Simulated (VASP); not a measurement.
# KS (P-62m) in VASP: further runs

Runs on KS. Level: PBEsol. Tasks: single point.

Everything below comes from runs of VASP 6.6.1. Logs are shortened: lines on timing, memory, paths and dates and some standing lists are left out, and cuts for length are marked.

## (1) Starting point

Symmetry: P-62m, No. 189, hexagonal system. The conventional cell has a = 8.513 Å, b = 8.513 Å, c = 5.846 Å, α = 90.00°, β = 90.00°, γ = 120.00°. K (site symmetry m2m) has 6 S at 3.14 to 3.21 Å as nearest neighbours. K (site symmetry m2m) is surrounded by 6 S at 3.22 to 3.31 Å. S (site symmetry 3m) is surrounded by 1 S at 2.12 Å. S (site symmetry 3) has 1 S at 2.13 Å as nearest neighbours.

The cell comes from a database or a generator and needn't be the stable form of this composition.

## (2) Single point, PBEsol

INCAR

```
SYSTEM = KS
  ALGO = Normal
  EDIFF = 1E-6
  ENCUT = 520
  GGA = PS
  ISIF = 2
  ISMEAR = 0
  LASPH = .True.
  LCHARG = .True.
  LELF = .True.
  LREAL = .False.
  LVHAR = .True.
  LWAVE = .False.
  NBANDS = 57
  NELM = 80
  PREC = Accurate
  SIGMA = 0.1
```

KPOINTS

```
k-points
0
Gamma
  4 4 5
  0 0 0
```

POSCAR

```
KS
8.5125
    1.000005133733      0.000000000000      0.000000000000
   -0.500002566860      0.866029849727      0.000000000000
    0.000000000000      0.000000000000      0.686771232893
K S
6 6
Direct
    0.3071432500      0.0000000000      0.0000000000
    0.6928567500      0.6928567500      0.0000000000
    0.0000000000      0.3071432500      0.0000000000
    0.6421359200      0.0000000000      0.5000000000
    0.3578640800      0.3578640800      0.5000000000
    0.0000000000      0.6421359200      0.5000000000
    0.0000000000      0.0000000000      0.3190238900
    0.0000000000      0.0000000000      0.6809761100
    0.3333333333      0.6666666667      0.1822392100
    0.3333333333      0.6666666667      0.8177607900
    0.6666666667      0.3333333333      0.8177607900
    0.6666666667      0.3333333333      0.1822392100
```

Potentials or basis: VASP PAW PBE potentials, release 64 (K_sv, S).

On the command line:

```bash
> cat potpaw_PBE.64/K_sv/POTCAR potpaw_PBE.64/S/POTCAR > POTCAR
> mpirun -np 1 vasp_std > vasp.out
```

OUTCAR:

```text
SYSTEM = KS
   EDIFF = 1E-6
   ENCUT = 520
   GGA = PS
   ISIF = 2
   ISMEAR = 0
   LASPH = .True.
   LREAL = .False.
   NELM = 80
   PREC = Accurate

 ion  position               nearest neighbor table
   1  0.307  0.000  0.000-   9 3.14  10 3.14  11 3.14  12 3.14   7 3.21   8 3.21
   2  0.693  0.693  0.000-  11 3.14  12 3.14   9 3.14  10 3.14   7 3.21   8 3.21
   3  0.000  0.307  0.000-  11 3.14  12 3.14   9 3.14  10 3.14   7 3.21   8 3.21
   4  0.642  0.000  0.500-   7 3.22   8 3.22
   5  0.358  0.358  0.500-   7 3.22   8 3.22
   6  0.000  0.642  0.500-   7 3.22   8 3.22
   7  0.000  0.000  0.319-   8 2.12   3 3.21   1 3.21   2 3.21   6 3.22   4 3.22   5 3.22
   8  0.000  0.000  0.681-   7 2.12   3 3.21   1 3.21   2 3.21   6 3.22   4 3.22   5 3.22
   9  0.333  0.667  0.182-  10 2.13   1 3.14   3 3.14   2 3.14
  10  0.333  0.667  0.818-   9 2.13   1 3.14   3 3.14   2 3.14
  11  0.667  0.333  0.818-  12 2.13   3 3.14   1 3.14   2 3.14
  12  0.667  0.333  0.182-  11 2.13   3 3.14   1 3.14   2 3.14

  LATTYP: Found a hexagonal cell.
 ALAT       =     8.5125437009
 C/A-ratio  =     0.6867677072

  Lattice vectors:

 A1 = (   8.5125437009,   0.0000000000,   0.0000000000)
 A2 = (  -4.2562718504,   7.3720790958,   0.0000000000)
 A3 = (   0.0000000000,   0.0000000000,   5.8461401200)

Analysis of symmetry for initial positions (statically):
=====================================================================
 Subroutine PRICEL returns:
 Original cell was already a primitive cell.

 Routine SETGRP: Setting up the symmetry group for a
 hexagonal supercell.

 Subroutine GETGRP returns: Found 12 space group operations
 (whereof 12 operations were pure point group operations)
 out of a pool of 24 trial point group operations.

The static configuration has the point symmetry D_3h.

Analysis of symmetry for dynamics (positions and initial velocities):
=====================================================================
 Subroutine PRICEL returns:
 Original cell was already a primitive cell.

 Routine SETGRP: Setting up the symmetry group for a
 hexagonal supercell.

 Subroutine GETGRP returns: Found 12 space group operations
 (whereof 12 operations were pure point group operations)
 out of a pool of 24 trial point group operations.

The dynamic configuration has the point symmetry D_3h.

 Subroutine INISYM returns: Found 12 space group operations
 (whereof 12 operations are pure point group operations),
 and found     1 'primitive' translations

----------------------------------------------------------------------------------------

                                     Primitive cell

  volume of cell :     366.8754

  direct lattice vectors                    reciprocal lattice vectors
     8.512543701  0.000000000  0.000000000     0.117473699  0.067823472  0.000000000
    -4.256271850  7.372079096  0.000000000     0.000000000  0.135646944  0.000000000
     0.000000000  0.000000000  5.846140120     0.000000000  0.000000000  0.171053033

  length of vectors
     8.512543701  8.512543701  5.846140120     0.135646944  0.135646944  0.171053033

  position of ions in fractional coordinates (direct lattice)
     0.307143250  0.000000000  0.000000000
     0.692856750  0.692856750  0.000000000
     1.000000000  0.307143250  0.000000000
     0.642135920  0.000000000  0.500000000
     0.357864080  0.357864080  0.500000000
     1.000000000  0.642135920  0.500000000
     0.000000000  0.000000000  0.319023890
     0.000000000  0.000000000  0.680976110
     0.333333333  0.666666667  0.182239210
     0.333333333  0.666666667  0.817760790
     0.666666667  0.333333333  0.817760790
     0.666666667  0.333333333  0.182239210

  ion indices of the primitive-cell ions
   primitive index   ion index
                 1           1
                 2           2
                 3           3
                 4           4
                 5           5
                 6           6
                 7           7
                 8           8
                 9           9
                10          10
                11          11
                12          12

----------------------------------------------------------------------------------------

 KPOINTS: k-points

Automatic generation of k-mesh.
 Grid dimensions read from file:
 generate k-points for:    4    4    5

 Generating k-lattice:

  Cartesian coordinates                     Fractional coordinates (reciprocal lattice)
     0.029368425  0.016955868  0.000000000     0.250000000 -0.000000000  0.000000000
     0.000000000  0.033911736  0.000000000     0.000000000  0.250000000  0.000000000
     0.000000000  0.000000000  0.034210607     0.000000000  0.000000000  0.200000000

  Length of vectors
     0.033911736  0.033911736  0.034210607

  Shift w.r.t. Gamma in fractional coordinates (k-lattice)
     0.000000000  0.000000000  0.000000000

 Subroutine IBZKPT returns following result:
 ===========================================

 Found     12 irreducible k-points:

 Following reciprocal coordinates:
            Coordinates               Weight
  0.000000  0.000000  0.000000      1.000000
  0.250000 -0.000000  0.000000      6.000000
  0.500000 -0.000000  0.000000      3.000000
  0.250000  0.250000  0.000000      6.000000
  0.000000  0.000000  0.200000      2.000000
  0.250000 -0.000000  0.200000     12.000000
  0.500000 -0.000000  0.200000      6.000000
  0.250000  0.250000  0.200000     12.000000
  0.000000  0.000000  0.400000      2.000000
  0.250000 -0.000000  0.400000     12.000000
  0.500000 -0.000000  0.400000      6.000000
  0.250000  0.250000  0.400000     12.000000
   k-points           NKPTS =     12   k-points in BZ     NKDIM =     12   number of bands    NBANDS=     57
   number of dos      NEDOS =    301   number of ions     NIONS =     12
   total plane-waves  NPLWV = 196608
   dimension x,y,z NGX =    64 NGY =   64 NGZ =   48
   dimension x,y,z NGXF=   128 NGYF=  128 NGZF=   96
   ions per type =               6   6
   NGX,Y,Z   is equivalent  to a cutoff of  12.50, 12.50, 13.65 a.u.
   NGXF,Y,Z  is equivalent  to a cutoff of  25.00, 25.00, 27.30 a.u.
 SYSTEM =  KS
   PREC   = accura    normal or accurate (medium, high low for compatibility)
   ISTART =      0    job   : 0-new  1-cont  2-samecut
   ICHARG =      2    charge: 1-file 2-atom 10-const
   ISPIN  =      1    spin polarized calculation?
   LNONCOLLINEAR =      F non collinear calculations
   LSORBIT =      F    spin-orbit coupling
   LASPH  =      T    aspherical Exc in radial PAW
   ENCUT  =  520.0 eV  38.22 Ry    6.18 a.u.  15.83 15.83 10.87*2*pi/ulx,y,z
   NELM   =     80;   NELMIN=  2; NELMDL= -5     # of ELM steps
   EDIFF  = 0.1E-05   stopping-criterion for ELM
   LREAL  =      F    real-space projection
   EDIFFG = 0.1E-04   stopping-criterion for IOM
   NSW    =      0    number of steps for IOM
   IBRION =     -1    ionic relax: 0-MD 1-quasi-New 2-CG
   NFREE  =      0    steps in history (QN), initial steepest desc. (CG)
   ISIF   =      2    stress and relaxation
   ISYM   =      2    0-nonsym 1-usesym 2-fastsym
   POTIM  = 0.5000    time-step for ionic-motion
   TEBEG  =    0.0;   TEEND  =   0.0 temperature during run
   PSTRESS=    0.0 pullay stress
   NELECT =      90.0000    total number of electrons
   NUPDOWN=      -1.0000    fix difference up-down
   EMIN   =  10.00;   EMAX   =-10.00  energy-range for DOS
   EFERMI =   0.00;   METHOD = LEGACY
   ISMEAR =     0;   SIGMA  =   0.10  broadening in eV -4-tet -1-fermi 0-gaus
   EFERMI_NEDOS =   21; number of points for ismear=-14 and -15
   IALGO  =     38    algorithm
   IMIX   =      4    mixing-type and parameters
     AMIX     =   0.40;   BMIX     =  1.00
     AMIX_MAG =   1.60;   BMIX_MAG =  1.00
  volume/ion in A,a.u.               =      30.57       206.32
  Fermi-wavevector in a.u.,A,eV,Ry     =   1.024824  1.936637 14.289725  1.050265
  Thomas-Fermi vector in A             =   2.158632
   LORBIT       =      0    0 simple, 1 ext, 2 COOP (PROOUT), +10 PAW based schemes
   GGA     = PS    functional components
   LHFCALC =     F    Hartree Fock is set to
   AEXX    =    0.0000 exact exchange contribution
   IVDW    =     0    specifies the selected vdW correction
   LEPSILON=     F    determine dielectric tensor
   LRPA    =     F    only Hartree local field effects (RPA)
 non-spin polarized calculation
 Gauss-broadening in eV      SIGMA  =   0.10
  energy-cutoff  :      520.00
  volume of cell :      366.88
 maximum number of plane-waves:      9908
 NGX is ok and might be reduce to    64
   NGX = 31   NGY = 31   NGZ = 21

 number of electron      90.0000004 magnetization

 Free energy of the ion-electron system (eV)
  ---------------------------------------------------
  ext. energy  EPLUGINS =         0.00000000
  ---------------------------------------------------
  free energy    TOTEN  =       -44.46259743 eV

  energy without entropy =      -44.46259743  energy(sigma->0) =      -44.46259743

 E-fermi :   1.3826     XC(G=0):  -7.8275

 val. band max:        0.8536580342   @ k =   0.0000   0.0000   0.0000
 cond. band min:       2.4660155858   @ k =   0.0000   0.0000   0.4000
 fundamental gap:      1.6123575517
 Fermi energy:         1.3825663024

 k-point     1 :       0.0000    0.0000    0.0000
  band No.  band energies     occupation
      1     -28.7687      2.00000
      2     -28.7653      2.00000
      3     -28.7653      2.00000
      4     -28.5116      2.00000
      5     -28.5089      2.00000
      6     -28.5089      2.00000
[... 49 lines left out ...]
     56       6.1261      0.00000
     57       6.8495      0.00000

 k-point     2 :       0.2500   -0.0000    0.0000
  band No.  band energies     occupation
      1     -28.7681      2.00000
      2     -28.7657      2.00000
      3     -28.7655      2.00000
      4     -28.5113      2.00000
      5     -28.5091      2.00000
      6     -28.5090      2.00000
[... 49 lines left out ...]
     56       6.5239      0.00000
     57       6.7525      0.00000

 k-point     3 :       0.5000   -0.0000    0.0000
  band No.  band energies     occupation
      1     -28.7671      2.00000
      2     -28.7665      2.00000
      3     -28.7656      2.00000
      4     -28.5109      2.00000
      5     -28.5094      2.00000
      6     -28.5091      2.00000
[... 474 lines left out ...]
      1     -28.7668      2.00000
      2     -28.7662      2.00000
      3     -28.7655      2.00000
      4     -28.5111      2.00000
      5     -28.5097      2.00000
      6     -28.5091      2.00000
[... 49 lines left out ...]
     56       6.1011      0.00000
     57       6.4116      0.00000

 k-point    12 :       0.2500    0.2500    0.4000
  band No.  band energies     occupation
      1     -28.7668      2.00000
      2     -28.7660      2.00000
      3     -28.7656      2.00000
      4     -28.5112      2.00000
      5     -28.5095      2.00000
      6     -28.5093      2.00000
[... 49 lines left out ...]
     56       6.2634      0.00000
     57       6.3296      0.00000

------------------------ aborting loop because EDIFF is reached ----------------------------------------

  FORCE on cell =-STRESS in cart. coord.  units (eV):
  Direction    XX          YY          ZZ          XY          YZ          ZX
  --------------------------------------------------------------------------------------
  -------------------------------------------------------------------------------------
  Total       -1.3299417     -1.3299417     -1.2173595     -0.0000000      0.0000000      0.0000000
  in kB       -5.8079733     -5.8079733     -5.3163170     -0.0000000      0.0000000      0.0000000
  external PRESSURE =      -5.6440879 kB  Pullay stress =       0.0000000 kB

 VOLUME and BASIS-vectors are now :
 -----------------------------------------------------------------------------
  energy-cutoff  :      520.00
  volume of cell :      366.88
      direct lattice vectors                 reciprocal lattice vectors
     8.512543701  0.000000000  0.000000000     0.117473699  0.067823472  0.000000000
    -4.256271850  7.372079096  0.000000000     0.000000000  0.135646944  0.000000000
     0.000000000  0.000000000  5.846140120     0.000000000  0.000000000  0.171053033

 POSITION                                       TOTAL-FORCE (eV/Angst)
 -----------------------------------------------------------------------------------
      2.61457      0.00000      0.00000         0.016236      0.000000     -0.000000
      2.94899      5.10779      0.00000        -0.008118     -0.014061     -0.000000
     -1.30729      2.26428      0.00000        -0.008118      0.014061     -0.000000
      5.46621      0.00000      2.92307         0.015782      0.000000      0.000000
      1.52317      2.63820      2.92307        -0.007891     -0.013668      0.000000
     -2.73311      4.73388      2.92307        -0.007891      0.013668      0.000000
      0.00000      0.00000      1.86506         0.000000      0.000000     -0.047396
      0.00000      0.00000      3.98108         0.000000      0.000000      0.047396
     -0.00000      4.91472      1.06540         0.000000     -0.000000      0.028929
     -0.00000      4.91472      4.78074         0.000000      0.000000     -0.028929
      4.25627      2.45736      4.78074         0.000000     -0.000000     -0.028929
      4.25627      2.45736      1.06540         0.000000     -0.000000      0.028929
 -----------------------------------------------------------------------------------
    total drift:                                0.000000      0.000001     -0.000000

  FREE ENERGIE OF THE ION-ELECTRON SYSTEM (eV)
  ---------------------------------------------------
  free  energy   TOTEN  =       -44.4625974336 eV

  energy  without entropy=      -44.4625974336  energy(sigma->0) =      -44.46259743
```

It took 7.2 min on 1 thread of Intel Xeon Platinum 8259CL at 2.50GHz (Skylake/Cascade Lake), shared host; peak memory 0.56 GiB.

Results:

| Item | Value |
| --- | --- |
| Free energy | -44.4626 eV |
| Pressure | -0.6 GPa |
| Largest force | 0.047 eV/Å |
| Band gap on the k mesh | 1.61 eV, indirect (least direct gap 1.93 eV) |

Forces on the atoms (eV/Å):
```
K    0.016  0.000  0.000
K   -0.008 -0.014  0.000
K   -0.008  0.014  0.000
K    0.016  0.000  0.000
K   -0.008 -0.014  0.000
K   -0.008  0.014  0.000
S    0.000  0.000 -0.047
S    0.000  0.000  0.047
S    0.000  0.000  0.029
S    0.000  0.000 -0.029
S    0.000  0.000 -0.029
S    0.000  0.000  0.029
```

Caveat: the PAW data sets were made with another functional, which shifts forces and pressure a little; an odd mesh through Γ misses points on the zone boundary, where band edges often lie. A hybrid or GW would open this gap; PBEsol tends to underestimate it.

(Continued in part 2 of 2.)
